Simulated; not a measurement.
**CdTe: frozen-core PAW against all-electron methods**

```
Cd Te
1.0
     4.62467    0.00000    0.00000
    -2.31233    4.00508    0.00000
     0.00000    0.00000   10.18498
Cd Te
3 3
Direct
  0.00000 0.49363 0.66667
  0.50637 0.50637 0.00000
  0.49363 0.00000 0.33333
  0.00000 0.49712 0.16667
  0.50288 0.50288 0.50000
  0.49712 0.00000 0.83333
```

Atoms are numbered in the order listed.

Structure from Materials Project entry mp-1492 (possibly hypothetical), not relaxed further. The listed cell was then made from it by scaling, straining or moving an atom.

No spin–orbit coupling, which matters for the heavy atoms here.

Methods: DFT, PBE, PAW with the program's default frozen-core files, scalar-relativistic; DFT, PBE, all-electron PAW with datasets made for the crystal, scalar-relativistic; DFT, PBE, all-electron LAPW, scalar-relativistic.

For PAW: a Γ-centred 9×9×4 k mesh, Fermi–Dirac smearing of 0.03 eV, cutoff 420 eV, no spin polarisation. The crystal-made all-electron datasets (AE datasets) take a cutoff of 240 eV at this cell. LAPW targets a basis error of 0.5 meV/atom. The runs share mesh, smearing and spin set-up. Plane-wave (PAW) pressures include the program's estimate of the Pulay term.

Stress and pressure are positive in compression.

No spin–orbit coupling: at heavy atoms the gradients can be off by tens of per cent for that reason.

In a metal, gradients converge slowly with the k mesh: the values move by tens of per cent from one mesh to another, at times in sign, so only the comparison on one mesh counts.

```
                             quantity   PAW  AE datasets  LAPW
                       pressure (GPa)  1.17         1.18  1.18
                      stress xx (GPa)  0.87         0.88  0.88
                      stress zz (GPa)  1.77         1.78  1.78
field gradient Vzz at Cd1 (10²¹ V/m²)  6.64         6.70     –
```

PAW's pressure differs from the LAPW value by about 0.01 GPa or less.

Timing: 3 timed runs behind this (inputs of 6 atoms) took 35 s to 3.9 min of wall time each, on 2 threads of Arm Neoverse V1. Launch command: `dft run input.yaml --threads 2 --pin off --max-ram 6144MiB --backend cpu --events-out ev --progress --plain --runs-dir out`. The hosts were shared, and the program was a development build.
